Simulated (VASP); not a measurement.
The system is HfSi2.

```xyz
6
Lattice="1.8360 -7.2850 0.0000 1.8360 7.2850 0.0000 0.0000 0.0000 3.6410" Properties=species:S:1:pos:R:3 pbc="T T T"
Hf    1.8360    5.7406    0.9103
Hf    1.8360   -5.7406    2.7308
Si    1.8360   -3.6425    0.9103
Si    1.8360    3.6425    2.7308
Si    1.8360    0.8596    0.9103
Si    1.8360   -0.8596    2.7308
```

| Item | Value |
| --- | --- |
| Program | VASP 6.6.1 |
| Task | relaxation of cell and atoms |
| Functional | BLYP |
| Dispersion | D3(BJ) |
| Potentials or basis | VASP PAW PBE potentials, release 64 (Hf_pv, Si) |
| Cutoff | 600 eV |
| k mesh | 8 × 8 × 7 |
| Occupations | fermi-dirac, width 0.05 eV |
| Spin | no spin polarisation |

At the start: pressure -2.7 GPa; volume 16.23 Å³/atom.

Question: How do energy, volume and symmetry change on relaxing?

Answer: Over 10 steps the energy falls by 12.8 meV/atom and the volume is 15.94 Å³/atom (-1.8 %); space group Cmcm (No. 63, to 0.05 Å).

The path:
```tsv
step	energy change (eV)	largest force (eV/Å)	pressure (GPa)	volume (Å³)
1	0.0000	0.7352	-2.73	97.40
2	-0.0417	0.3691	2.88	93.55
3	-0.0470	0.4755	1.40	94.49
4	-0.0701	0.1145	0.48	95.12
5	-0.0713	0.0196	0.25	95.31
6	-0.0750	0.0860	-0.25	95.71
7	-0.0751	0.1034	-0.38	95.82
8	-0.0762	0.0418	0.28	95.44
9	-0.0763	0.0512	0.18	95.50
10	-0.0766	0.0093	0.01	95.65
```

Final structure:
```
Hf Si
1.0
     1.81809   -7.27508    0.00000
     1.81809    7.27508    0.00000
     0.00000    0.00000    3.61569
Hf Si
2 4
Cartesian
  1.8181 5.7255 0.9039
  1.8181 -5.7255 2.7118
  1.8181 -3.6325 0.9039
  1.8181 3.6325 2.7118
  1.8181 0.7801 0.9039
  1.8181 -0.7801 2.7118
```

Caveat: the PAW data sets were made with another functional, which shifts forces and pressure a little; pairwise dispersion overbinds metals, which lowers pressure and volume.

Run time: the BLYP+D3(BJ) cell relaxation behind this (6 atoms in its input) needed 16 min of wall time on one MPI rank of Intel Xeon 6975P-C (Granite Rapids). The command was `mpirun -np 1 vasp_std > vasp.out`. The host was shared with other jobs, which can slow a run.
